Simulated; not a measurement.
## Calculated 17O NMR of the central transition for RbMgPO₄

Cell: a Materials Project structure (computed, not necessarily an observed phase).

Space group Pnma (No. 62); a = 8.9202, b = 5.5167, c = 9.9271 Å.

```csv
site,Wyckoff,site symmetry,x,y,z
Rb,4c,.m.,0.0011,0.2500,0.3189
Mg,4c,.m.,0.3253,0.2500,0.5815
P,4c,.m.,0.2874,0.7500,0.4149
O13,4c,.m.,0.2235,0.7500,0.2704
O17,4c,.m.,0.4599,0.7500,0.4115
O21,8d,1,0.2286,0.9784,0.4903
```

One atom of each set is listed.

The numbers come from a DFT calculation (r2SCAN, plane waves and PAW, scalar-relativistic, 500 eV cutoff, Γ-centred 3×5×3 k-points, Fermi–Dirac smearing 0.02 eV).

17O has I = 5/2 and Q = -25.58 mb (Pyykkö 2018); at 11.7 T its Larmor frequency is ν₀ = 67.6 MHz. Only the quadrupole interaction is simulated: positions count from each site's isotropic chemical shift, and J coupling is left out, as are shift anisotropy and dipolar coupling, which fast spinning averages.

**Question.** Simulate the second-order pattern (fast magic-angle spinning, Gaussian broadening 0.3 kHz) of site O13 (1 P at 1.54 Å, 1 Mg at 1.92 Å, angle 171°).

**Answer.** The calculation gives C_Q = -5.72 MHz and η = 0.09, so ν_Q = 0.858 MHz and the centre of gravity lies at -43.1 ppm (-2.91 kHz).

```csv
offset (kHz),height
-7.541,0
-7.235,4
-6.929,7
-6.623,7
-6.316,7
-6.010,7
-5.704,8
-5.398,8
-5.092,9
-4.785,30
-4.479,83
-4.173,76
-3.867,57
-3.560,51
-3.254,48
-2.948,48
-2.642,48
-2.336,51
-2.029,56
-1.723,66
-1.417,95
-1.111,100
-0.804,32
-0.498,1
```

At O13 V_zz points along the shorter of its two bonds, to P (within 2°).

The largest force is 0.5 eV/Å, so the atoms aren't at the calculated equilibrium and relaxing them would move these values.

The run behind this (28 atoms in its input) took 3.2 min on one thread of Arm Neoverse V2. Launch command: `dft run input.yaml --threads 1 --pin off --max-ram 2560MiB --backend cpu --events-out ev --progress --plain --runs-dir out`. The host was shared, so the time is rough. The program was a development build.
